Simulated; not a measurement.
# Density of states of ZnNi

```cif
data_structure
_symmetry_space_group_name_H-M 'Pm-3m'
_symmetry_Int_Tables_number 221
_cell_length_a 2.9083
_cell_length_b 2.9083
_cell_length_c 2.9083
_cell_angle_alpha 90.000
_cell_angle_beta 90.000
_cell_angle_gamma 90.000
_cell_volume 24.60
loop_
_atom_site_label
_atom_site_type_symbol
_atom_site_symmetry_multiplicity
_atom_site_Wyckoff_symbol
_atom_site_fract_x
_atom_site_fract_y
_atom_site_fract_z
_atom_site_occupancy
Zn1 Zn 1 b 0.50000 0.50000 0.50000 1
Ni1 Ni 1 a 0.00000 0.00000 0.00000 1
```

The runs use the primitive cell with vectors (2.908, 0.000, 0.000), (0.000, 2.908, 0.000), (0.000, 0.000, 2.908) Å, to which the k mesh refers.

Symmetry: Pm-3m, No. 221, cubic system. Conventional cell: a = 2.908 Å, b = 2.908 Å, c = 2.908 Å, α = 90.00°, β = 90.00°, γ = 90.00°. Zn (site symmetry m-3m) is surrounded by 8 Ni at 2.52 Å. Ni (site symmetry m-3m) has 8 Zn at 2.52 Å as nearest neighbours.

The geometry is COD entry 1523806, unchecked; take it as a test cell. It is an old determination, and later ones may differ.

The calculation used an electronic-structure code, DFT, PBE, all-electron LAPW, scalar-relativistic.

Settings: a Γ-centred 13×13×13 k mesh, Fermi–Dirac smearing of 0.08 eV, basis error target 0.25 meV/atom, spin-polarised from start moments Ni2 1.5 μB (the moments died away, and the run ended non-magnetic).

States per eV and cell, averaged over 0.4 eV, from -9.8 to 5.6 eV, with energies (bin centres) from the Fermi level; empty bins are left out. The partial columns, the largest 4 alone, are projections on Löwdin-orthogonalised atomic shells (those that the program's projection atoms carry: the occupied ones and, for some elements, an empty d or f shell; other empty shells have no column), summed over atoms of an element. Weights on diffuse s and p shells depend on that basis and aren't pure angular character.

```csv
E (eV),total,Zn 3d,Ni 3d,Zn 4s,Ni 4s
-9.7,0.06,0.00,0.00,0.03,0.03
-9.3,0.13,0.00,0.00,0.06,0.06
-8.9,0.18,0.00,0.00,0.09,0.08
-8.5,0.24,0.02,0.00,0.11,0.10
-8.1,0.35,0.06,0.00,0.15,0.12
-7.7,1.33,0.86,0.02,0.24,0.20
-7.3,9.00,8.30,0.18,0.26,0.23
-6.9,12.22,11.88,0.19,0.09,0.04
-6.5,2.86,2.63,0.03,0.11,0.08
-6.1,0.45,0.19,0.02,0.13,0.11
-5.7,0.47,0.12,0.04,0.16,0.14
-5.3,0.50,0.10,0.05,0.19,0.14
-4.9,0.53,0.08,0.08,0.23,0.11
-4.5,0.56,0.06,0.14,0.26,0.07
-4.1,0.77,0.08,0.26,0.32,0.09
-3.7,0.75,0.05,0.34,0.21,0.10
-3.3,0.59,0.03,0.27,0.09,0.14
-2.9,1.45,0.05,0.93,0.07,0.21
-2.5,2.20,0.07,1.59,0.06,0.21
-2.1,4.64,0.10,4.15,0.03,0.04
-1.7,3.89,0.04,3.50,0.04,0.02
-1.3,5.10,0.07,4.82,0.04,0.05
-0.9,5.19,0.09,4.89,0.05,0.06
-0.5,0.74,0.01,0.59,0.04,0.04
-0.1,0.98,0.01,0.66,0.04,0.14
0.3,0.99,0.01,0.55,0.07,0.16
0.7,0.75,0.01,0.32,0.07,0.12
1.1,0.63,0.01,0.22,0.07,0.10
1.5,0.53,0.01,0.15,0.06,0.08
1.9,0.46,0.00,0.10,0.05,0.06
2.3,0.38,0.00,0.07,0.04,0.05
2.7,0.32,0.00,0.05,0.03,0.04
3.1,0.25,0.00,0.03,0.03,0.03
3.5,0.33,0.00,0.06,0.09,0.05
3.9,0.61,0.01,0.10,0.19,0.14
4.3,0.79,0.01,0.09,0.20,0.18
4.7,0.85,0.01,0.08,0.17,0.17
5.1,0.75,0.00,0.05,0.12,0.13
5.5,0.71,0.00,0.04,0.10,0.11
```

**Question.** Which of the resolved shells contributes most within 0.3 eV of the Fermi level?

**Answer.** Ni 3d, with 64 % of all states there; Ni 4s follows with 15 %.

**Question.** Where is the centre of the filled Zn 3d states between -14 eV and the top of the filled states?

**Answer.** -6.88 eV from the Fermi level.

Timing: the run behind this (2 atoms in its input) needed 78 s on one thread (processor not recorded). The program was a development build.
